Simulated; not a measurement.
**MgO with boron replacing Mg: Gradients around a point defect**

Defect: boron replacing Mg, cell charge +1, 54 atoms; a supercell of MgO (rock salt type, Fm-3m) built from a refined structure from the COD, with the ions relaxed around the defect (PBE, within the symmetry of the start).

Space group Fm-3m (No. 225); a = 12.6510 Å.

| site | Wyckoff | site symmetry | x | y | z |
| --- | --- | --- | --- | --- | --- |
| B | 4a | m-3m | 0.0000 | 0.0000 | 0.0000 |
| Mg2 | 48h | m.m2 | 0.1654 | 0.1654 | 0.0000 |
| Mg5 | 32f | .3m | 0.3329 | 0.1671 | 0.1671 |
| Mg15 | 24e | 4m.m | 0.5000 | 0.5000 | 0.3356 |
| O28 | 32f | .3m | 0.1663 | 0.1663 | 0.1663 |
| O30 | 24e | 4m.m | 0.5000 | 0.5000 | 0.1482 |
| O32 | 48i | m.m2 | 0.5000 | 0.3338 | 0.3338 |
| O41 | 4b | m-3m | 0.5000 | 0.5000 | 0.5000 |

One atom of each set is listed; the run and its k-mesh use a cell of 54 atoms with edges of 8.95, 8.95, 8.95 Å.

Computed with an electronic-structure code: DFT, PBE, plane waves and PAW, scalar-relativistic, 420 eV cutoff, Γ-centred 3×3×3 k-points, Fermi–Dirac smearing 0.01 eV, cell charge +1.

C_Q = eQV_zz/h, which is 24.18 MHz for Q = 1 b and V_zz = 10²¹ V/m²; η = (V_xx − V_yy)/V_zz.

Moments used: Q(11B) = 40.59 mb; Q(17O) = -25.58 mb; Q(25Mg) = 199.4 mb.

Task: List the sites by distance from the defect with their parameters.

Result: The run is not spin-polarised.

```
site  atoms alike  distance (Å)  to the next image (Å)  V_zz (10²¹ V/m²)     η  C_Q (MHz)
   B            1          0.00                   8.95              0.00     –          0
 O30            6          1.87                   7.73              7.43  0.00      -4.60
 Mg2           12          2.96                   5.99              0.57  0.02       2.75
 O28            8          3.64                   6.33             -0.14  0.00      0.088
Mg15            6          4.25                   6.66              1.36  0.00       6.55
 O32           12          4.72                   4.72              1.23  0.19     -0.758
 Mg5            8          5.16                   5.16            <0.005     –         ≈0
 O41            1          6.33                   6.33              0.00     –          0
```

In the pure host every site is cubic and has no gradient, so all of these come from the defect and its images.

The impurity has 6 O at 1.87 Å, 12 Mg at 2.96 Å.

The defect repeats with the cell of 54 atoms, so it feels its images. O32, Mg5 and O41 lie about as near to a second image as to the first, so V_zz and η there (zeros too) aren't those beside a lone defect. The relaxation keeps the site symmetry m-3m of the start, so the impurity can't leave its site; a start off the site could end lower. The symmetry of the start holds B at 1.87 Å from its nearest O, well beyond a usual B–O bond (about 1.5 Å). This is probably a saddle point: let free, the atom would likely move off the site and bind to fewer neighbours, so the values at and beside it aren't those of the real defect. A uniform background compensates the cell's charge.

The relaxation (5 steps) took 96 s of wall time (96 s of CPU time) and 1.3 GiB at its peak, on 1 thread of Intel Xeon 6975P-C (Granite Rapids) (x86_64; 32 cores open to the job, memory cap 3.0 GiB, no GPU), a shared host with a load of 0.4 a core.
